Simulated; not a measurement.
The system is MnSe.

```xyz
2
Lattice="0.0000 2.7343 2.7343 2.7343 0.0000 2.7343 2.7343 2.7343 0.0000" Properties=species:S:1:pos:R:3 pbc="T T T"
Se    2.7343    2.7343    2.7343
Mn    0.0000    0.0000    0.0000
```

The cell is a database's computed one.

Base run:

| Quantity | Value |
| --- | --- |
| Program | unnamed code |
| Functional | HSE06 |
| Potentials or basis | built-in PAW |
| Cutoff | 420 eV (not typed: the program's choice for these potentials) |
| k mesh | 6 × 6 × 6 |
| Occupations | fermi-dirac, width 0.05 eV |
| Spin | collinear spin, ferromagnetic start |
| Starting moments | [0.0, 4.0] μB |

Its results: band gap on the k mesh 0.99 eV, indirect (least direct gap 2.99 eV); pressure 0.9 GPa; net moment 5.00 μB per cell; site moments Se +0.12; Mn +4.58 μB.

Problem. The run is repeated on the same cell with these changes: functional from HSE06 to PBE0. What comes out?

Solution. Band gap on the k mesh 1.68 eV, indirect (least direct gap 3.65 eV); pressure 0.9 GPa; net moment 5.00 μB per cell; site moments Se +0.12; Mn +4.59 μB.

Caveats: the magnetic or orbital state may not be the lowest; a cell with one magnetic atom can't hold antiferromagnetic order, which such compounds often take; the PAW data sets come from PBE, with cores solved anew for the run's functional, which leaves a small shift of forces and pressure; the thresholds are loose for stress.

Wall times with 2 atoms in the input: PBE0 single point, 52 s; HSE06 band structure, 2.3 min. They ran on one NVIDIA H100 GPU, with 2 threads of AMD EPYC 7R13 (Zen 3). The times give a sense of scale, and aren't a controlled comparison. The hosts were shared, and the program was a development build.
